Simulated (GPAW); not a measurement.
Input of a GPAW 26.7.0 run:

Contents of run.py:

```python
from ase.dft.bandgap import bandgap
from ase.io import read, write
from ase.units import GPa
from gpaw import GPAW, PW, setup_paths

setup_paths.insert(0, '.')

atoms = read('POSCAR')

calc = GPAW(mode=PW(800),
            xc='AM05',
            kpts={'size': (9, 9, 9), 'gamma': True},
            occupations={'name': 'fermi-dirac', 'width': 0.05},
            nbands=24,
            convergence={'density': 1e-05, 'energy': 1e-05},
            maxiter=150,
            txt='gpaw.txt')
atoms.calc = calc
energy = atoms.get_potential_energy()
forces = atoms.get_forces()
stress = atoms.get_stress()
calc.write('gs.gpw')
write('result.traj', atoms)
print(f'Energy: {energy:.6f} eV')
print('Forces (eV/A):')
print(forces.round(4))
print('Stress (GPa):', (stress / GPa).round(3))
print('Fermi level:', round(calc.get_fermi_level(), 4), 'eV')
print(f'Gap: {bandgap(calc)[0]:.4f} eV, direct: {bandgap(calc, direct=True)[0]:.4f} eV')

path = atoms.cell.bandpath('GXWKGLUWLK,UX', npoints=80, eps=1e-4)
bs_calc = calc.fixed_density(kpts=path, symmetry='off', nbands=35,
                             convergence={'bands': 'CBM+6.0', 'eigenstates': 1e-6}, txt='bands.txt')
bs = bs_calc.band_structure()
bs.write('bs.json')
print(f'Gap on the path: {bandgap(bs_calc)[0]:.4f} eV')
```

POSCAR

```
ZrO2
1.0
    0.0000000000      2.5450727058      2.5450727058
    2.5450727058      0.0000000000      2.5450727058
    2.5450727058      2.5450727058      0.0000000000
Zr O
1 2
Direct
    0.0000000000      0.0000000000      0.0000000000
    0.7500000000      0.7500000000      0.7500000000
    0.2500000000      0.2500000000      0.2500000000
```

Potentials or basis: PAW data sets generated in the run's folder for this functional, pw.

Launch:

```console
$ gpaw-setup -f AM05 O Zr
$ OMP_NUM_THREADS=1 python run.py
```

(1) Estimate the band gap along the path.

(2) Estimate the pressure.

Answers

(1) 3.28 eV, indirect (least direct gap 3.74 eV).

(2) -5.4 GPa.

Timing: a run of the AM05 band structure behind this (3 atoms in its input) took 42 s of wall time on one thread of Intel Xeon 6975P-C (Granite Rapids). The host was shared, so the time is rough.
